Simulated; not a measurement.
ZnCl₂ (P4_2/nmc), zone-centre modes

All numbers below come from DFT PBEsol, scalar-relativistic, plane waves, PAW. The runs took a 420 eV cutoff, a Γ-centred 6×6×2 mesh and Gaussian smearing (0.05 eV). No spin polarisation.

Zero of the scan (relaxed at this level; it needn't be the usual structure):

```
Zn Cl
1.0
     3.64552    0.00000    0.00000
     0.00000    3.64552    0.00000
     0.00000    0.00000   11.38971
Zn Cl
2 4
Cartesian
  0.0000 0.0000 0.0000
  1.8228 1.8228 5.6949
  0.0000 1.8228 1.3526
  0.0000 1.8228 7.0475
  1.8228 0.0000 4.3422
  1.8228 0.0000 10.0371
```

The cell holds layers and no dispersion correction was added, so their binding is poorly described.

Harmonic modes by finite displacements of 0.02 Å, without the LO–TO term.

Q: At this geometry, is the structure stable against these modes?

A: Yes: no mode is imaginary beyond 10 cm⁻¹, and only the three translations lie near zero.

Q: List the wavenumbers in cm⁻¹.

A: 0, 0, 0, 18, 18, 23, 80, 80, 82, 82, 239, 241, 261, 261, 263, 263, 287, 309.

Cost: 1 run of about 0.58 core-minutes, on Intel Xeon Platinum 8488C (Sapphire Rapids) (shared hosts).